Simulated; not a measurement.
GaN:

```
Ga N
1.0
     3.18000    0.00000    0.00000
    -1.59000    2.75396    0.00000
     0.00000    0.00000    5.16600
Ga N
2 2
Direct
  0.66667 0.33333 0.50000
  0.33333 0.66667 0.00000
  0.66667 0.33333 0.87500
  0.33333 0.66667 0.37500
```

Base run:

| Item | Value |
| --- | --- |
| Program | unnamed code |
| Functional | r2SCAN |
| Potentials or basis | all-electron LAPW, scalar-relativistic |
| Cutoff | 395 eV (chosen from the basis error) |
| Basis error allowed | 0.002 eV/atom |
| k mesh | 10 × 10 × 5 |
| Occupations | fermi-dirac, width 0.05 eV |
| Spin | no spin polarisation |

Its results: band gap on the k mesh 2.40 eV, direct; pressure 1.2 GPa; largest force 0.142 eV/Å.

Question: After a change of settings the same cell gave: band gap on the k mesh 1.92 eV, direct; pressure 1.0 GPa; largest force 0.133 eV/Å. Which change was it?
A. functional from r2SCAN to PBEsol
B. functional from r2SCAN to PBE
C. functional from r2SCAN to LDA

Answer: A.

r2SCAN gives the wider gap, since meta-GGAs in the generalised Kohn-Sham scheme recover part of the derivative discontinuity.

Wall times with 4 atoms in the input: LDA band structure, 12 s; PBE band structure, 12 s; PBEsol band structure, 12 s; r2SCAN band structure, 14 s. They ran on 2 threads of Intel Xeon 6975P-C (Granite Rapids). This isn't a like-for-like benchmark. The hosts were shared, so the times are rough. The program was a development build.
